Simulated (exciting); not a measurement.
# SiC (Moissanite 3C) (F-43m) in exciting: further runs

One crystal, SiC (Moissanite 3C), is run at these levels: SOGGA exchange with PBE correlation; tasks: equation of state.

Program: exciting sodium. These are calculated values, not measurements. Logs are shortened: lines on timing, memory, paths and dates and some standing lists are left out, and cuts for length are marked.

**1. Starting point**

Symmetry: F-43m, No. 216, cubic system. The conventional cell has a = 4.358 Å, b = 4.358 Å, c = 4.358 Å, α = 90.00°, β = 90.00°, γ = 90.00°. Si (site symmetry -43m) has 4 C at 1.89 Å as nearest neighbours. C (site symmetry -43m) has 4 Si at 1.89 Å as nearest neighbours.

**2. Equation of state, SOGGA exchange with PBE correlation, 9.73 Å³/atom (volume scaled by 0.94)**

The input, input.xml:

```xml
<input>
  <title>SiC</title>
  <structure speciespath="./" tshift="false">
    <crystal scale="1.88972612463">
      <basevect>0.000000000000 2.134518130900 2.134518130900</basevect>
      <basevect>2.134518130900 0.000000000000 2.134518130900</basevect>
      <basevect>2.134518130900 2.134518130900 0.000000000000</basevect>
    </crystal>
    <species speciesfile="Si.xml" rmt="1.96">
      <atom coord="0.000000000000 0.000000000000 0.000000000000"/>
    </species>
    <species speciesfile="C.xml" rmt="1.42">
      <atom coord="0.750000000000 0.750000000000 0.750000000000"/>
    </species>
  </structure>
  <groundstate do="fromscratch" ngridk="5 5 5" rgkmax="7.5" gmaxvr="14" lmaxapw="10" lmaxmat="10" lmaxvr="8" stype="Methfessel-Paxton 1" swidth="0.00183747" nempty="10" ValenceRelativity="iora*" epsengy="1e-05" epspot="1e-05" maxscl="60" outputlevel="normal">
    <libxc exchange="XC_GGA_X_SOGGA" correlation="XC_GGA_C_PBE"/>
  </groundstate>
</input>
```

Potentials or basis: all-electron LAPW+lo, shipped species files, valence relativity iora*.

Command:

```console
$ OMP_NUM_THREADS=1 exciting_smp
```

INFO.OUT:

```text
================================================================================
EXCITING SODIUM started
[... 10 lines left out ...]

 Lattice vectors (cartesian) :
      0.0000000000      4.0336546755      4.0336546755
      4.0336546755      0.0000000000      4.0336546755
      4.0336546755      4.0336546755      0.0000000000

 Reciprocal lattice vectors (cartesian) :
     -0.7788452176      0.7788452176      0.7788452176
      0.7788452176     -0.7788452176      0.7788452176
      0.7788452176      0.7788452176     -0.7788452176

 Unit cell volume                           :     131.2581083734
 Brillouin zone volume                      :       1.8897896406

 Species :    1 (Si)
     parameters loaded from                 :    Si.xml
     name                                   :    silicon
     nuclear charge                         :     -14.00000000
     electronic charge                      :      14.00000000
     atomic mass                            :   51196.73454000
     muffin-tin radius                      :       1.96000000
     # of radial points in muffin-tin       :     300

     atomic positions (lattice) :
       1 :   0.00000000  0.00000000  0.00000000

 Species :    2 (C)
     parameters loaded from                 :    C.xml
     name                                   :    carbon
     nuclear charge                         :      -6.00000000
     electronic charge                      :       6.00000000
     atomic mass                            :   21894.16673000
     muffin-tin radius                      :       1.42000000
     # of radial points in muffin-tin       :     250

     atomic positions (lattice) :
       1 :   0.75000000  0.75000000  0.75000000

 Total number of atoms per unit cell        :       2

 Spin treatment                             :    spin-unpolarised

 Number of Bravais lattice symmetries       :      48
 Number of crystal symmetries               :      24

 k-point grid                               :       5    5    5
 Total number of k-points                   :      14
 k-point set is reduced with crystal symmetries

 R^MT_min * |G+k|_max (rgkmax)              :       7.50000000
 Species with R^MT_min                      :       2 (C)
 Maximum |G+k| for APW functions            :       5.28169014
 Maximum |G| for potential and density      :      14.00000000

 G-vector grid sizes                        :      27    27    27
 Total number of G-vectors                  :    6081

 Maximum angular momentum used for
     APW functions                          :      10
     computing H and O matrix elements      :      10
     potential and density                  :       8
     inner part of muffin-tin               :       2

 Total nuclear charge                       :     -20.00000000
 Total electronic charge                    :      20.00000000
 Total core charge                          :      12.00000000
 Total valence charge                       :       8.00000000

 Number of empty states                     :      10
 Total number of valence states             :      15

 Maximum Hamiltonian size                   :     340
 Maximum number of plane-waves              :     332
 Total number of local-orbitals             :       8

 Exchange-correlation type                  :     100
     libxc; exchange: Second-order generalized gradient approximation; correlation: Perdew, Burke & Ernzerhof (see libxc for references)

 Smearing scheme                            :    Methfessel-Paxton order 1, Phys. Rev. B 40, 3616 (1989)
 Smearing width                             :       0.00183747

[... 17 lines left out ...]
+ SCF iteration number :    1                                                  +
++++++++++++++++++++++++++++++++++++++++++++++++++++++++++++++++++++++++++++++++
 Total energy                               :      -328.11794632
 _______________________________________________________________
 Fermi energy                               :         0.32081502
 Kinetic energy                             :       327.79696527
 Coulomb energy                             :      -630.20129910
 Exchange energy                            :       -24.94639528
 Correlation energy                         :        -0.76721721

 DOS at Fermi energy (states/Ha/cell)       :         0.00000000

 Electron charges :
     core                                   :        12.00000000
     core leakage                           :         0.00503287
     valence                                :         8.00000000
     interstitial                           :         3.54709389
     charge in muffin-tin spheres :
                  atom     1    Si          :        11.65324220
                  atom     2     C          :         4.79966391
     total charge in muffin-tins            :        16.45290611
     total charge                           :        20.00000000
[... 210 lines left out ...]
 Electron charges :
     core                                   :        12.00000000
     core leakage                           :         0.00485518
     valence                                :         8.00000000
     interstitial                           :         4.62666627
     charge in muffin-tin spheres :
                  atom     1    Si          :        11.65540624
                  atom     2     C          :         3.71792748
     total charge in muffin-tins            :        15.37333373
     total charge                           :        20.00000000

 RMS change in effective potential (target) :   9895.30      ( 0.100000E-04)
 Absolute change in total energy   (target) :  0.233056E+09  ( 0.100000E-04)
 Charge distance                   (target) :  0.100688      ( 0.100000E-04)

++++++++++++++++++++++++++++++++++++++++++++++++++++++++++++++++++++++++++++++++
+ SCF iteration number :    9                                                  +
++++++++++++++++++++++++++++++++++++++++++++++++++++++++++++++++++++++++++++++++
 Total energy                               : ******************
 _______________________________________________________________
 Fermi energy                               :         0.30199778
 Kinetic energy                             : ******************
 Coulomb energy                             :     -3560.16379142
 Exchange energy                            :       -24.24169101
 Correlation energy                         :        -0.68729704

 DOS at Fermi energy (states/Ha/cell)       :       176.85905083

 Electron charges :
     core                                   :        12.00000000
     core leakage                           :         0.00475004
     valence                                :         8.00000000
     interstitial                           :         4.62023940
     charge in muffin-tin spheres :
                  atom     1    Si          :        11.82035603
                  atom     2     C          :         3.55940458
     total charge in muffin-tins            :        15.37976060
     total charge                           :        20.00000000

 RMS change in effective potential (target) :   6699.27      ( 0.100000E-04)
 Absolute change in total energy   (target) :  0.366631E+09  ( 0.100000E-04)
 Charge distance                   (target) :  0.443755E-01  ( 0.100000E-04)
[... 14 lines left out ...]
 Electron charges :
     core                                   :        12.00000000
     core leakage                           :         0.00475039
     valence                                :         8.00000000
     interstitial                           :         4.43533665
     charge in muffin-tin spheres :
                  atom     1    Si          :        12.07184700
                  atom     2     C          :         3.49281635
     total charge in muffin-tins            :        15.56466335
     total charge                           :        20.00000000

 RMS change in effective potential (target) :   318.449      ( 0.100000E-04)
 Absolute change in total energy   (target) :  0.133505E+09  ( 0.100000E-04)
 Charge distance                   (target) :  0.576944E-01  ( 0.100000E-04)

++++++++++++++++++++++++++++++++++++++++++++++++++++++++++++++++++++++++++++++++
[... 34 further cycles ...]
+ SCF iteration number :   45                                                  +
++++++++++++++++++++++++++++++++++++++++++++++++++++++++++++++++++++++++++++++++
 Total energy                               :   -405610.09520987
 _______________________________________________________________
 Fermi energy                               :     -8201.28942999
 Kinetic energy                             :   -404939.02805595
 Coulomb energy                             :      -652.84321056
 Exchange energy                            :       -17.68688341
 Correlation energy                         :        -0.53705995

 DOS at Fermi energy (states/Ha/cell)       :         0.00000000

 Electron charges :
     core                                   :        12.00000000
     core leakage                           :         0.00396856
     valence                                :         8.00000000
     interstitial                           :         6.66150074
     charge in muffin-tin spheres :
                  atom     1    Si          :        11.23076313
                  atom     2     C          :         2.10773613
     total charge in muffin-tins            :        13.33849926
     total charge                           :        20.00000000
[... 278 lines left out ...]
 Electron charges :
     core                                   :        12.00000000
     core leakage                           :         0.00396834
     valence                                :         8.00000000
     interstitial                           :         6.66150049
     charge in muffin-tin spheres :
                  atom     1    Si          :        11.23076338
                  atom     2     C          :         2.10773613
     total charge in muffin-tins            :        13.33849951
     total charge                           :        20.00000000

 Estimated fundamental gap                  :      1245.56464728
        valence-band maximum at   14      0.6000  0.4000  0.2000
     conduction-band minimum at    6      0.2000  0.2000  0.0000

 RMS change in effective potential (target) :  0.175756E-07  ( 0.100000E-04)
 Absolute change in total energy   (target) :  0.435213E-05  ( 0.100000E-04)
 Charge distance                   (target) :  0.710831E-11  ( 0.100000E-04)

++++++++++++++++++++++++++++++++++++++++++++++++++++++++++++++++++++++++++++++++
| Convergency criteria checked for the last 2 iterations                       +
| Convergence targets achieved. Performing final SCF iteration                 +
++++++++++++++++++++++++++++++++++++++++++++++++++++++++++++++++++++++++++++++++
 Total energy                               :   -405610.08304623
 _______________________________________________________________
 Fermi energy                               :     -8201.28976482
 Kinetic energy                             :   -404939.01519339
 Coulomb energy                             :      -652.84386815
 Exchange energy                            :       -17.68692438
 Correlation energy                         :        -0.53706030

 DOS at Fermi energy (states/Ha/cell)       :         0.00000000

 Electron charges :
     core                                   :        12.00000000
     core leakage                           :         0.00396834
     valence                                :         8.00000000
     interstitial                           :         6.66150049
     charge in muffin-tin spheres :
                  atom     1    Si          :        11.23076338
                  atom     2     C          :         2.10773613
     total charge in muffin-tins            :        13.33849951
     total charge                           :        20.00000000

 Estimated fundamental gap                  :      1245.56464726
        valence-band maximum at   14      0.6000  0.4000  0.2000
     conduction-band minimum at    6      0.2000  0.2000  0.0000

++++++++++++++++++++++++++++++++++++++++++++++++++++++++++++++++++++++++++++++++
[... 9 lines left out ...]
| EXCITING SODIUM stopped                                                      =
================================================================================
```

Run time: 2.5 min. Hardware: 1 thread of Arm Neoverse V1, shared host; peak memory 0.12 GiB.

The run converged, but a check on its numbers failed (symmetry, net force, bounds or a known fault of this set-up), so they aren't taken as properties of the crystal.

Caveat: the k mesh is coarse (spacing up to 0.51 Å⁻¹), so the values aren't converged; the deep levels don't match the atoms' shells, a sign that the basis lost a shell or filled one twice.

**3. Equation of state, SOGGA exchange with PBE correlation, 9.93 Å³/atom (volume scaled by 0.96)**

Changes to input.xml since step 2:

```diff
@@ -4,5 +4,5 @@
     <crystal scale="1.88972612463">
-      <basevect>0.000000000000 2.134518130900 2.134518130900</basevect>
-      <basevect>2.134518130900 0.000000000000 2.134518130900</basevect>
-      <basevect>2.134518130900 2.134518130900 0.000000000000</basevect>
+      <basevect>0.000000000000 2.149550444000 2.149550444000</basevect>
+      <basevect>2.149550444000 0.000000000000 2.149550444000</basevect>
+      <basevect>2.149550444000 2.149550444000 0.000000000000</basevect>
     </crystal>
```

Potentials or basis: all-electron LAPW+lo, shipped species files, valence relativity iora*.

Command:

```console
$ OMP_NUM_THREADS=1 exciting_smp
```

It took 77 s on 1 thread of Arm Neoverse V1, shared host; peak memory 0.12 GiB.

It converged, with:

| Item | Value |
| --- | --- |
| Free energy | -8907.7212 eV |
| Band gap on the k mesh | 1.58 eV, indirect (least direct gap 4.68 eV) |
| All electrons inside the program's atomic spheres | Si 11.87; C 4.30 (radii Si 1.96, C 1.42 bohr) |

Caveat: the k mesh is coarse (spacing up to 0.51 Å⁻¹), so the values aren't converged; an odd mesh through Γ misses points on the zone boundary, where band edges often lie.

**4. Equation of state, SOGGA exchange with PBE correlation, 10.14 Å³/atom (volume scaled by 0.98)**

Changes to input.xml since step 3:

```diff
@@ -4,5 +4,5 @@
     <crystal scale="1.88972612463">
-      <basevect>0.000000000000 2.149550444000 2.149550444000</basevect>
-      <basevect>2.149550444000 0.000000000000 2.149550444000</basevect>
-      <basevect>2.149550444000 2.149550444000 0.000000000000</basevect>
+      <basevect>0.000000000000 2.164375398300 2.164375398300</basevect>
+      <basevect>2.164375398300 0.000000000000 2.164375398300</basevect>
+      <basevect>2.164375398300 2.164375398300 0.000000000000</basevect>
     </crystal>
```

Command:

```console
$ OMP_NUM_THREADS=1 exciting_smp
```

Wall time 2.5 min (1 thread of Arm Neoverse V1, shared host); peak memory 0.12 GiB.

Results (log left out):

```yaml
Free_energy: -8907.7373 eV
Band_gap_on_the_k_mesh: 1.59 eV, indirect (least direct gap 4.65 eV)
All_electrons_inside_the_program's_atomic_spheres: Si 11.84; C 4.28 (radii Si 1.96, C 1.42 bohr)
```

Caveat: the k mesh is coarse (spacing up to 0.50 Å⁻¹), so the values aren't converged; an odd mesh through Γ misses points on the zone boundary, where band edges often lie.

**5. Equation of state, SOGGA exchange with PBE correlation, 10.35 Å³/atom**

Changes to input.xml since step 4:

```diff
@@ -4,5 +4,5 @@
     <crystal scale="1.88972612463">
-      <basevect>0.000000000000 2.164375398300 2.164375398300</basevect>
-      <basevect>2.164375398300 0.000000000000 2.164375398300</basevect>
-      <basevect>2.164375398300 2.164375398300 0.000000000000</basevect>
+      <basevect>0.000000000000 2.179000000000 2.179000000000</basevect>
+      <basevect>2.179000000000 0.000000000000 2.179000000000</basevect>
+      <basevect>2.179000000000 2.179000000000 0.000000000000</basevect>
     </crystal>
```

Command:

```console
$ OMP_NUM_THREADS=1 exciting_smp
```

Run time: 58 s. Hardware: 1 thread of Arm Neoverse V1, shared host; peak memory 0.12 GiB.

It converged, with:

```
Free energy                                       : -8907.7408 eV
Band gap on the k mesh                            : 1.59 eV, indirect (least direct gap 4.62 eV)
All electrons inside the program's atomic spheres : Si 11.81; C 4.26 (radii Si 1.96, C 1.42 bohr)
```

Caveat: the k mesh is coarse (spacing up to 0.50 Å⁻¹), so the values aren't converged; an odd mesh through Γ misses points on the zone boundary, where band edges often lie.

**6. Equation of state, SOGGA exchange with PBE correlation, 10.55 Å³/atom (volume scaled by 1.02)**

Changes to input.xml since step 5:

```diff
@@ -4,5 +4,5 @@
     <crystal scale="1.88972612463">
-      <basevect>0.000000000000 2.179000000000 2.179000000000</basevect>
-      <basevect>2.179000000000 0.000000000000 2.179000000000</basevect>
-      <basevect>2.179000000000 2.179000000000 0.000000000000</basevect>
+      <basevect>0.000000000000 2.193430884100 2.193430884100</basevect>
+      <basevect>2.193430884100 0.000000000000 2.193430884100</basevect>
+      <basevect>2.193430884100 2.193430884100 0.000000000000</basevect>
     </crystal>
```

Potentials or basis: all-electron LAPW+lo, shipped species files, valence relativity iora*.

Command:

```console
$ OMP_NUM_THREADS=1 exciting_smp
```

It took 66 s on 1 thread of Arm Neoverse V1, shared host; peak memory 0.12 GiB.

Results (log left out):

```yaml
Free_energy: -8907.7328 eV
Band_gap_on_the_k_mesh: 1.60 eV, indirect (least direct gap 4.59 eV)
All_electrons_inside_the_program's_atomic_spheres: Si 11.79; C 4.25 (radii Si 1.96, C 1.42 bohr)
```

Caveat: the k mesh is coarse (spacing up to 0.50 Å⁻¹), so the values aren't converged; an odd mesh through Γ misses points on the zone boundary, where band edges often lie.

**7. Equation of state, SOGGA exchange with PBE correlation, 10.97 Å³/atom (volume scaled by 1.06)**

Changes to input.xml since step 6:

```diff
@@ -4,5 +4,5 @@
     <crystal scale="1.88972612463">
-      <basevect>0.000000000000 2.193430884100 2.193430884100</basevect>
-      <basevect>2.193430884100 0.000000000000 2.193430884100</basevect>
-      <basevect>2.193430884100 2.193430884100 0.000000000000</basevect>
+      <basevect>0.000000000000 2.221736340100 2.221736340100</basevect>
+      <basevect>2.221736340100 0.000000000000 2.221736340100</basevect>
+      <basevect>2.221736340100 2.221736340100 0.000000000000</basevect>
     </crystal>
```

Command:

```console
$ OMP_NUM_THREADS=1 exciting_smp
```

Wall time 66 s (1 thread of Arm Neoverse V1, shared host); peak memory 0.12 GiB.

Results (log left out):

```
Free energy                                       : -8907.6865 eV
Band gap on the k mesh                            : 1.62 eV, indirect (least direct gap 4.54 eV)
All electrons inside the program's atomic spheres : Si 11.75; C 4.21 (radii Si 1.96, C 1.42 bohr)
```

Caveat: the k mesh is coarse (spacing up to 0.49 Å⁻¹), so the values aren't converged; an odd mesh through Γ misses points on the zone boundary, where band edges often lie.

**8. Equation of state, SOGGA exchange with PBE correlation**

Potentials or basis: all-electron LAPW+lo, shipped species files, valence relativity iora*.

This step only gathers the single runs of the series.

The run converged, but a check on its numbers failed (symmetry, net force, bounds or a known fault of this set-up), so they aren't taken as properties of the crystal.

Caveat: the k mesh is coarse (spacing up to 0.50 Å⁻¹), so the values aren't converged.
